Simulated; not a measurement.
# AlNi films: biaxial stress and wafer bow

Plane-wave DFT, PBEsol, scalar-relativistic PAW potentials, cutoff 420 eV, no spin-orbit coupling; no spin polarisation. AlNi in space group Pm-3m, which needn't be the usual phase of this composition, strained equally along a and b of the conventional cell, with c and the atoms relaxed within the symmetry (a film with c along the normal). Stress is the in-plane mean, tension positive.

| strain (%) | stress (GPa) | E − E(0) (meV/atom) |
| --- | --- | --- |
| -4.5 | -7.16 | 24.6 |
| -3.0 | -4.89 | 10.9 |
| -1.5 | ? | 2.5 |
| +0.0 | 0.02 | 0.0 |
| +1.5 | 2.88 | 3.0 |
| +3.0 | 5.83 | 12.8 |
| +4.5 | 8.63 | 28.5 |

Question: Fit the stress, get the biaxial modulus and predict the missing row.

Answer: A parabola through the given rows is σ = 0.12 + 1.765 ε +0.0317 ε² GPa (ε in %), so M = dσ/dε = 176 GPa at zero. It predicts -2.46 GPa at -1.5 %; the run gave -2.45 GPa. The miss is 0.01 GPa, so the fit holds. The energies check it: E/V = Mε² at small strain, and a cubic fit with V = 11.73 Å³/atom gives M = 180 GPa, in agreement.

Question: How much does a 20 nm film at -0.3 % strain bow a 300 mm Si(001) wafer 775 μm thick?

Answer: The fit, without its small constant, gives σ = -0.53 GPa. Stoney's formula, κ = 6σt_f/(M_s t_s²) with M_s = 180.5 GPa for Si(001) (literature), gives |κ| = 0.59×10⁻³ m⁻¹ and a bow κr²/2 = 6.6 μm at r = 150 mm, with the film side convex (compression pushes the centre up). This assumes a single-crystal or fully textured, unrelaxed film at 0 K.

The cell has no gap in any row, so the stresses hang on mesh and smearing.

Cost: about 5.8 core-minutes for the runs cited, on Arm Neoverse V2 (shared hosts).